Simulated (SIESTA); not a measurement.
The system is TaRu.

```
Ta Ru
1.0
     3.05300    0.00000    0.00000
     0.00000    3.05300    0.00000
     0.00000    0.00000    3.38900
Ta Ru
1 1
Cartesian
  1.5265 1.5265 1.6945
  0.0000 0.0000 0.0000
```

- Program: SIESTA 5.4.2
- Task: single point
- Functional: PBEsol
- Potentials or basis: PseudoDojo 0.4 standard (PBEsol files)
- Basis: DZP (energy shift 0.003 Ry; two zetas on semicore shells)
- Grid cutoff: 800 Ry
- Energy shift: 0.003 Ry
- k mesh: 9 × 9 × 8
- Occupations: fermi-dirac, width 0.05 eV
- Spin: no spin polarisation

On this cell: pressure -3.1 GPa; largest force under 0.003 eV/Å; band gap on the k mesh none (metal or under the smearing width).

The same run follows on a disturbed copy (atoms moved at random, drawn with an rms of 0.05 Å):

```
Ta Ru
1.0
     3.05300    0.00000    0.00000
     0.00000    3.05300    0.00000
     0.00000    0.00000    3.38900
Ta Ru
1 1
Direct
  0.50184 0.50885 0.48468
  0.00102 0.99335 0.99641
```

What does the disturbed cell give?

The energy (extrapolated to zero smearing) moves by +5.7 meV/atom; pressure -2.9 GPa; largest force 0.376 eV/Å; band gap on the k mesh none (metal or under the smearing width).

Forces on the atoms (eV/Å):
```
Ta  -0.016 -0.282  0.244
Ru   0.014  0.284 -0.246
```

Stress tensor (GPa, compression positive):
```
-3.00  0.01  0.00
 0.01 -3.23 -0.08
 0.00 -0.08 -2.39
```

Caveats: short orbitals over semicore shells can move pressures by several GPa; the basis of atomic orbitals isn't converged, which shifts pressures, moduli and gaps.

Cost: two timed runs behind this (PBEsol single point; inputs of 2 atoms) took 2.3 min of wall time each, on one thread of Intel Xeon Platinum 8259CL (Skylake/Cascade Lake). Launch command of the longer: `siesta < TaRu.fdf > TaRu.out 2>&1`. The hosts were shared with other jobs.
